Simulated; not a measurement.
**A point defect in ZnSe**

The calculation used DFT PBE, scalar-relativistic, plane waves, PAW. Run with 420 eV cutoff, 2×2×2 k-mesh, shifted by half a step, Gaussian smearing of 0.01 eV, collinear spin in charge 0 alone.

Host crystal, relaxed:

```
CELL_PARAMETERS angstrom
0.00000 2.86588 2.86588
2.86588 0.00000 2.86588
2.86588 2.86588 0.00000
ATOMIC_POSITIONS crystal
Zn 0.00000 0.00000 0.00000
Se 0.75000 0.75000 0.75000
```

Supercell of 32 atoms, rows in host cell vectors: 1 -3 1; 1 1 1; -3 1 1. Atoms relax at the host's cell, keeping the symmetry that the supercell leaves at the site. The cell is small, so energies carry finite-size errors of tenths of an eV. The host's Kohn–Sham gap is 1.15 eV. Atoms are taken from and returned to the elements' standard states. Charged cells are corrected for image charges with the computed static dielectric tensor (mean 10.8) and aligned with the host's potential at far atoms (alignment terms reach 0.14 eV; the program doubts the alignment in some charges, where it is up to 0.14 eV). No band-filling term is added, and the Fermi level counts from the host's valence band top.

The defect is a foreign atom on a Se site at (0.750, 0.750, 0.750) of the host cell.

| charge | E_f at the valence band top (eV) | over the neutral state (eV) | moment (μB) | largest move (Å) | atoms near the site |
| --- | --- | --- | --- | --- | --- |
| +1 | 2.40 | 0.24 | 0.00 | 0.01 | 4 Zn at 2.48 Å |
| 0 | 2.16 | 0.00 | 0.50 | 0.05 | 4 Zn at 2.43 Å |
| -1 | 2.35 | 0.18 | 0.00 | 0.10 | 4 Zn at 2.39 Å |

Among the charges computed the stable one is 0 at the valence band top, changing to -1 at 0.18 eV. In charge +1 the extra carrier would gain by moving to a band edge of the host, so it isn't bound in the gap. In charge +1, 0 the cell has partly filled bands: a level of the defect may be part filled, the carrier may sit in the host's bands, or levels may cross between the k points, so transitions that involve it are doubtful. Fractional moments come from partly filled bands of the small cell.

(1) Which element is it? Judge by the nearest distance in charge 0 and covalent radii.
A. As
B. Ru
C. Ag
D. Na
E. Sn

## Answers

(1) A. The nearest neighbour is Zn at 2.43 Å, and the summed covalent radii with Zn are 2.67 Å for Ag, 2.41 Å for As, 2.88 Å for Na, 2.68 Å for Ru, 2.61 Å for Sn, so As fits best. Bonds can miss such sums by a tenth of an ångström or more.

Run times: 7 of the runs behind this (inputs of 2 to 32 atoms) took 9.8 s to 2.8 min of wall time each (median 16 s), on 1 to 4 threads of Arm Neoverse V1 or Intel Xeon Platinum 8488C (Sapphire Rapids), where recorded. Among them: PBE single point, 12 s on 4 threads; PBE relaxation (3 runs), 82 s to 2.8 min each on 4 threads. Launch command of the longest: `dft run input.yaml --threads 4 --pin off --max-ram 10240MiB --backend cpu --events-out ev --progress --plain --runs-dir out`. The times give a sense of scale, and aren't a controlled comparison. Some machines were shared, so the times are rough. The program was a development build.
